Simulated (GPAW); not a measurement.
# HgSe (F-43m) in GPAW: settings compared

Aim: see how the results for HgSe move with the level of theory and the settings. Levels: LDA, AM05+D4, revPBE+D3(BJ), C09-vdW, PW91. Tasks: band structure, equation of state.

All numbers are computed with GPAW 26.7.0; they aren't measurements. Logs are shortened: lines on timing, memory, paths and dates and some standing lists are left out, and cuts for length are marked. The log counts tension as positive stress, the text compression.

**Experimental background.**

From “The pseudo-binary mercury chalcogenide alloy HgSe0.7S0.3 at high pressure: a mechanism of the zinc blende/cinnabar reconstructive phase transition”, 2002, arxiv:cond-mat/0209548, for a bulk crystal of HgSe: bulk modulus 51.6 ± 0.2 GPa.

The results are compared with them further down.

### 1 The crystal as given

It takes space group F-43m (No. 216, cubic). The conventional cell has a = 6.078 Å, b = 6.078 Å, c = 6.078 Å, α = 90.00°, β = 90.00°, γ = 90.00°. Hg (site symmetry -43m) is surrounded by 4 Se at 2.63 Å. Se (site symmetry -43m) has 4 Hg at 2.63 Å as nearest neighbours.

### 2 Band structure, LDA

The input, run.py:

```python
import spglib
from ase import Atoms
from ase.dft.bandgap import bandgap
from ase.io import read, write
from ase.units import GPa
from gpaw import GPAW, PW, setup_paths

setup_paths.insert(0, '.')

atoms = read('HgSe.cif')
cell, positions, numbers = spglib.find_primitive(
    (atoms.cell[:], atoms.get_scaled_positions(), atoms.numbers), symprec=1e-4)
atoms = Atoms(numbers, cell=cell, scaled_positions=positions, pbc=True)

calc = GPAW(mode=PW(600),
            xc='LDA',
            kpts={'size': (6, 6, 6), 'gamma': True},
            occupations={'name': 'fermi-dirac', 'width': 0.05},
            nbands=18,
            convergence={'density': 1e-05, 'energy': 1e-05},
            maxiter=150,
            txt='gpaw.txt')
atoms.calc = calc
energy = atoms.get_potential_energy()
forces = atoms.get_forces()
stress = atoms.get_stress()
calc.write('gs.gpw')
write('result.traj', atoms)
print(f'Energy: {energy:.6f} eV')
print('Forces (eV/A):')
print(forces.round(4))
print('Stress (GPa):', (stress / GPa).round(3))
print('Fermi level:', round(calc.get_fermi_level(), 4), 'eV')
print(f'Gap: {bandgap(calc)[0]:.4f} eV, direct: {bandgap(calc, direct=True)[0]:.4f} eV')

path = atoms.cell.bandpath('GXWKGLUWLK,UX', npoints=60, eps=1e-4)
bs_calc = calc.fixed_density(kpts=path, symmetry='off', nbands=30,
                             convergence={'bands': 'CBM+6.0', 'eigenstates': 1e-6}, txt='bands.txt')
bs = bs_calc.band_structure()
bs.write('bs.json')
print(f'Gap on the path: {bandgap(bs_calc)[0]:.4f} eV')
```

The input, HgSe.cif:

```cif
data_HgSe
_cell_length_a 6.07800000
_cell_length_b 6.07800000
_cell_length_c 6.07800000
_cell_angle_alpha 90.00000000
_cell_angle_beta 90.00000000
_cell_angle_gamma 90.00000000
_space_group_name_H-M_alt 'F-43m'
_space_group_name_Hall 'F -4 2 3'
_space_group_IT_number 216
loop_
_space_group_symop_operation_xyz
'x,y,z'
'y,-x,-z'
'-x,-y,z'
'-y,x,-z'
'x,-y,-z'
'y,x,z'
'-x,y,-z'
'-y,-x,z'
'z,x,y'
'-z,y,-x'
'z,-x,-y'
'-z,-y,x'
'-z,x,-y'
'z,y,x'
'-z,-x,y'
'z,-y,-x'
'y,z,x'
'-x,-z,y'
'-y,z,-x'
'x,-z,-y'
'-y,-z,x'
'x,z,y'
'y,-z,-x'
'-x,z,-y'
'x,y+1/2,z+1/2'
'y,-x+1/2,-z+1/2'
'-x,-y+1/2,z+1/2'
'-y,x+1/2,-z+1/2'
'x,-y+1/2,-z+1/2'
'y,x+1/2,z+1/2'
'-x,y+1/2,-z+1/2'
'-y,-x+1/2,z+1/2'
'z,x+1/2,y+1/2'
'-z,y+1/2,-x+1/2'
'z,-x+1/2,-y+1/2'
'-z,-y+1/2,x+1/2'
'-z,x+1/2,-y+1/2'
'z,y+1/2,x+1/2'
'-z,-x+1/2,y+1/2'
'z,-y+1/2,-x+1/2'
'y,z+1/2,x+1/2'
'-x,-z+1/2,y+1/2'
'-y,z+1/2,-x+1/2'
'x,-z+1/2,-y+1/2'
'-y,-z+1/2,x+1/2'
'x,z+1/2,y+1/2'
'y,-z+1/2,-x+1/2'
'-x,z+1/2,-y+1/2'
'x+1/2,y,z+1/2'
'y+1/2,-x,-z+1/2'
'-x+1/2,-y,z+1/2'
'-y+1/2,x,-z+1/2'
'x+1/2,-y,-z+1/2'
'y+1/2,x,z+1/2'
'-x+1/2,y,-z+1/2'
'-y+1/2,-x,z+1/2'
'z+1/2,x,y+1/2'
'-z+1/2,y,-x+1/2'
'z+1/2,-x,-y+1/2'
'-z+1/2,-y,x+1/2'
'-z+1/2,x,-y+1/2'
'z+1/2,y,x+1/2'
'-z+1/2,-x,y+1/2'
'z+1/2,-y,-x+1/2'
'y+1/2,z,x+1/2'
'-x+1/2,-z,y+1/2'
'-y+1/2,z,-x+1/2'
'x+1/2,-z,-y+1/2'
'-y+1/2,-z,x+1/2'
'x+1/2,z,y+1/2'
'y+1/2,-z,-x+1/2'
'-x+1/2,z,-y+1/2'
'x+1/2,y+1/2,z'
'y+1/2,-x+1/2,-z'
'-x+1/2,-y+1/2,z'
'-y+1/2,x+1/2,-z'
'x+1/2,-y+1/2,-z'
'y+1/2,x+1/2,z'
'-x+1/2,y+1/2,-z'
'-y+1/2,-x+1/2,z'
'z+1/2,x+1/2,y'
'-z+1/2,y+1/2,-x'
'z+1/2,-x+1/2,-y'
'-z+1/2,-y+1/2,x'
'-z+1/2,x+1/2,-y'
'z+1/2,y+1/2,x'
'-z+1/2,-x+1/2,y'
'z+1/2,-y+1/2,-x'
'y+1/2,z+1/2,x'
'-x+1/2,-z+1/2,y'
'-y+1/2,z+1/2,-x'
'x+1/2,-z+1/2,-y'
'-y+1/2,-z+1/2,x'
'x+1/2,z+1/2,y'
'y+1/2,-z+1/2,-x'
'-x+1/2,z+1/2,-y'
loop_
_atom_site_label
_atom_site_type_symbol
_atom_site_symmetry_multiplicity
_atom_site_Wyckoff_symbol
_atom_site_fract_x
_atom_site_fract_y
_atom_site_fract_z
_atom_site_occupancy
Hg1 Hg 4 a 0.0000000000 0.0000000000 0.0000000000 1
Se1 Se 4 c 0.2500000000 0.2500000000 0.2500000000 1
```

Potentials or basis: PAW data sets generated in the run's folder for this functional, pw.

Launch:

```console
$ gpaw-setup -f LDA Hg Se
$ OMP_NUM_THREADS=1 python run.py
```

gpaw.txt:

```text
__  _  _
 | _ |_)|_||  |
 |__||  | ||/\| - 26.7.0

Input parameters:
  mode=PW(ecut=600.0),
  convergence={'density': 1e-05, 'energy': 1e-05},
  kpts=MonkhorstPack(size=(6, 6, 6), gamma=True),
  maxiter=150,
  nbands=18,
  occupations=Occupations(name='fermi-dirac', width=0.05),
  xc=XC(name='LDA')

Diagonalizing LCAO Hamiltonian
Converting LCAO to pw mode

            Se

       Hg

Atoms  # Å, Bohr magnetons
|   | symbol |        x |        y |        z |    initial magnetic moments |
|---|--------|----------|----------|----------|-----------------------------|
| 0 |     Hg | 0.000000 | 0.000000 | 0.000000 | ( 0.0000,  0.0000,  0.0000) |
| 1 |     Se | 1.519500 | 1.519500 | 1.519500 | ( 0.0000,  0.0000,  0.0000) |

Unit cell  # Å
| periodic |        x |        y |        z |  lengths |    angles |
|----------|----------|----------|----------|----------|-----------|
|      yes | 0.000000 | 3.039000 | 3.039000 | 4.297795 | 60.000000 |
|      yes | 3.039000 | 0.000000 | 3.039000 | 4.297795 | 60.000000 |
|      yes | 3.039000 | 3.039000 | 0.000000 | 4.297795 | 60.000000 |

Number of symmetries: 24
Symmetry operations  # r_c * U_cc + t_c -> r_c
|    | kind |            matrix            |
|----|------|------------------------------|
|  0 |  E   |  1, 0, 0,  0, 1, 0,  0, 0, 1 |
|  1 |  σ   |  1, 0, 0,  0, 0, 1,  0, 1, 0 |
|  2 |  σ   |  1, 0,-1,  0, 1,-1,  0, 0,-1 |
|  3 |  C3  |  1, 0,-1,  0, 0,-1,  0, 1,-1 |
|  4 |  C3  |  1,-1, 0,  0,-1, 1,  0,-1, 0 |
|  5 |  σ   |  1,-1, 0,  0,-1, 0,  0,-1, 1 |
|  6 |  σ   |  0, 1, 0,  1, 0, 0,  0, 0, 1 |
|  7 |  C3  |  0, 1, 0,  0, 0, 1,  1, 0, 0 |
|  8 |  C2  |  0, 1,-1,  1, 0,-1,  0, 0,-1 |
|  9 |  S4  |  0, 1,-1,  0, 0,-1,  1, 0,-1 |
| 10 |  C3  |  0, 0, 1,  1, 0, 0,  0, 1, 0 |
| 11 |  σ   |  0, 0, 1,  0, 1, 0,  1, 0, 0 |
| 12 |  S4  |  0, 0,-1,  1, 0,-1,  0, 1,-1 |
| 13 |  C3  |  0, 0,-1,  0, 1,-1,  1, 0,-1 |
| 14 |  S4  |  0,-1, 1,  1,-1, 0,  0,-1, 0 |
| 15 |  C2  |  0,-1, 1,  0,-1, 0,  1,-1, 0 |
| 16 |  C3  |  0,-1, 0,  1,-1, 0,  0,-1, 1 |
| 17 |  S4  |  0,-1, 0,  0,-1, 1,  1,-1, 0 |
| 18 |  S4  | -1, 1, 0, -1, 0, 1, -1, 0, 0 |
| 19 |  C3  | -1, 1, 0, -1, 0, 0, -1, 0, 1 |
| 20 |  C3  | -1, 0, 1, -1, 1, 0, -1, 0, 0 |
| 21 |  S4  | -1, 0, 1, -1, 0, 0, -1, 1, 0 |
| 22 |  σ   | -1, 0, 0, -1, 1, 0, -1, 0, 1 |
| 23 |  C2  | -1, 0, 0, -1, 0, 1, -1, 1, 0 |

BZ-sampling:
  Number of BZ points: 216
  Number of IBZ points: 16

  Monkhorst-Pack size: [6, 6, 6]
  Monkhorst-Pack shift: [0.08333333333333333, 0.08333333333333333, 0.08333333333333333]

K-points  # in reciprocal-cell coordinates
|     |                                coordinates |     weight |
|-----|--------------------------------------------|------------|
|   0 | (  0.00000000,   0.00000000,   0.00000000) | 0.00462963 |
|   1 | (  0.16666667,   0.16666667,   0.00000000) | 0.02777778 |
|   2 | (  0.16666667,   0.16666667,   0.16666667) | 0.03703704 |
|   3 | (  0.33333333,   0.16666667,   0.16666667) | 0.05555556 |
|   4 | (  0.33333333,   0.33333333,  -0.33333333) | 0.05555556 |
|   5 | (  0.33333333,   0.33333333,   0.00000000) | 0.02777778 |
|   6 | (  0.33333333,   0.33333333,   0.16666667) | 0.11111111 |
|   7 | (  0.33333333,   0.33333333,   0.33333333) | 0.03703704 |
|   8 | (  0.50000000,   0.33333333,  -0.33333333) | 0.11111111 |
|   9 | (  0.50000000,   0.33333333,  -0.16666667) | 0.05555556 |
| ... |                                            |            |
|  15 | (  0.50000000,   0.50000000,   0.50000000) | 0.01851852 |

Plane wave coefficients: 1895
Cutoff: 600.0 eV

Spin-components: 1 (collinear spins)
Bands:           18
Projectors:      11
Spin-degeneracy: 2
Datatype:        complex128

Parallelization:
  kpt:    1
  domain: 1
  band:   1

Density:
  Valence electrons: 24.0
  Components: 1
  Grid points: [25 25 25]
  Charge: 0.0  # |e|

Potential:
  Grid points: [25 25 25]

species:
  Hg:
    name:    Mercury
    Z:       80.0
    valence: 18
    core:    62
    charge:  0.0  # [|e|]
    compensation charges:
      type: gauss
      rc: 0.41  # [Å]
      lmax: 2
    cutoffs:
      filter: 2.17  # [Å]
      core: 2.06  # [Å]
    projectors
    | kind |    occ | energy [eV] | rcut [Å] |
    |------|--------|-------------|----------|
    |   6s |  2.000 |      -7.094 |    1.307 |
    |   5p |  6.000 |     -66.817 |    1.291 |
    |   6p |  0.000 |      -1.195 |    1.291 |
    |   5d | 10.000 |     -10.099 |    1.302 |
    |    s |        |      20.118 |    1.307 |
    |    d |        |      17.112 |    1.302 |

    Using partial waves for Hg as LCAO basis

  Se:
    name:    Selenium
    Z:       34.0
    valence: 6
    core:    28
    charge:  0.0  # [|e|]
    compensation charges:
      type: gauss
      rc: 0.27  # [Å]
      lmax: 2
    cutoffs:
      filter: 1.77  # [Å]
      core: 2.67  # [Å]
    projectors
    | kind |    occ | energy [eV] | rcut [Å] |
    |------|--------|-------------|----------|
    |   4s |  2.000 |     -17.472 |    0.847 |
    |   4p |  4.000 |      -6.656 |    1.005 |
    |    s |        |       9.739 |    0.847 |
    |    p |        |      20.555 |    1.005 |
    |    d |        |       0.000 |    0.847 |

    Using partial waves for Se as LCAO basis

Reference energy: -598882.134714  # eV

eigensolver:
  PPCG
  Converge bands: occupied
  niter=2

density mixing:
  MSR1-Mixer
  Pratt-step length: 0.05
  Maximum mixing coefficient: 0.75
  Old densities: 10
  SVD Regularization: 0.005
  Good broyden scale: 1.0
  Trust region scale: 1.0
  Backstep threshold: 4.0
  History deletion threshold: 6.0
  Fourier metric: weight=20.0, sigma=0.015

occupation numbers:
  Fermi-Dirac:
    width: 0.0500  # eV

poisson solver:
  ecut: 4800.0  # eV

xc functional:
  name: None

convergence criteria:
- Maximum integral of absolute [dens]ity change: 1e-05 electrons / valence electron
- Maximum [total energy] change in last 3 cyles: 1e-05 eV / valence electron
- Maximum integral of absolute [eigenst]ate change: 4e-08 eV^2 / valence electron
maximum number of iterations: 150

SCF iterations
|iter     | |      energy | eigst |  dens |
|---------|-|-------------|-------|-------|
|iter:   1| |   -6.502715 | -0.16 |       |
|iter:   2| |   -6.444824 | -2.22 | -1.40 |
|iter:   3| |   -6.284185 | -1.91 | -1.44 |
|iter:   4| |   -6.292264 | -2.82 | -1.92 |
|iter:   5| |   -6.295303 | -3.44 | -2.31 |
|iter:   6| |   -6.295423 | -5.14 | -3.36 |
|iter:   7| |   -6.295438c| -5.62 | -3.74 |
|iter:   8| |   -6.295438c| -7.12 | -4.44 |
|iter:   9| |   -6.295438c| -7.61c| -5.10c|

Converged in 9 steps
Energy contributions relative to reference atoms: (reference = -598882.134714)

Energy contributions:
  Kinetic:          30.882468
  Coulomb:         -25.654312
  Zero:             -2.258342
  External:          0.000000
  Xc:               -9.264759
  Entropy:          -0.000987
  Spinorbit:         0.000000
  ----------------------------
  Free energy:      -6.295931
  Extrapolated:     -6.295438

dipole moment: (-24.450213, -24.450213, -24.450213)  # |e|*Ang

Fermi level: 4.186
Eigenvalues  # (at kpt = [0.000, 0.000, 0.000])
| band index |      eig [eV] | occ [0-2] |
|------------|---------------|-----------|
|          0 |       -58.931 |     2.000 |
|        ... |               |           |
|          5 |        -3.141 |     2.000 |
|          6 |        -3.141 |     2.000 |
|          7 |        -2.415 |     2.000 |
|          8 |        -2.415 |     2.000 |
|          9 |         3.093 |     2.000 |
|         10 |         4.149 |     1.356 |
|         11 |         4.149 |     1.356 |
|         12 |         4.149 |     1.356 |
|         13 |         9.550 |     0.000 |
|         14 |         9.550 |     0.000 |
|         15 |         9.550 |     0.000 |
|         16 |        12.466 |     0.000 |
|         17 |        15.490 |     0.000 |

No gap
No difference between direct/indirect transitions

Forces  # eV/Ang
|        x |        y |       z |
|----------|----------|---------|
|  0.00000 | -0.00000 | 0.00000 |  # Hg   0
| -0.00000 |  0.00000 | 0.00000 |  # Se   1

Stress tensor  # eV/Ang^3
|        x |        y |        z |
|----------|----------|----------|
| 0.000347 | 0.000000 | 0.000000 |
| 0.000000 | 0.000347 | 0.000000 |
| 0.000000 | 0.000000 | 0.000347 |

# Writing to gs.gpw (mode='')
```

It took 21 s on 1 thread of Intel Xeon 6975P-C (Granite Rapids), shared host; peak memory 0.26 GiB.

What came out:

| Quantity | Value |
| --- | --- |
| Free energy | -6.2959 eV |
| Pressure | -0.1 GPa |
| Band gap along the path | none (metal or under the smearing width) |

Levels at the corners of the path, in eV from the Fermi level:
| point | band 10 | band 11 | band 12 | band 13 | band 14 | band 15 |
| --- | --- | --- | --- | --- | --- | --- |
| Γ | -1.09 | -0.04 | -0.04 | -0.04 | 5.36 | 5.36 |
| X | -5.17 | -2.38 | -2.38 | 2.72 | 2.76 | 8.19 |
| W | -5.36 | -2.84 | -2.51 | 3.60 | 4.94 | 5.89 |
| K | -5.32 | -2.99 | -1.95 | 2.84 | 4.32 | 7.70 |
| Γ | -1.09 | -0.04 | -0.04 | -0.04 | 5.36 | 5.36 |
| L | -5.60 | -1.03 | -1.03 | 0.99 | 6.13 | 6.13 |
| U | -5.32 | -2.99 | -1.95 | 2.84 | 4.32 | 7.70 |
| W | -5.36 | -2.84 | -2.51 | 3.60 | 4.94 | 5.89 |
| L | -5.60 | -1.03 | -1.03 | 0.99 | 6.13 | 6.13 |
| K | -5.32 | -2.99 | -1.95 | 2.84 | 4.32 | 7.70 |
| U | -5.32 | -2.99 | -1.95 | 2.84 | 4.32 | 7.70 |
| X | -5.17 | -2.38 | -2.38 | 2.72 | 2.76 | 8.19 |

Caveat: spin-orbit coupling is left out, which moves the levels of the heavy elements.

(Continued in part 2 of 2.)
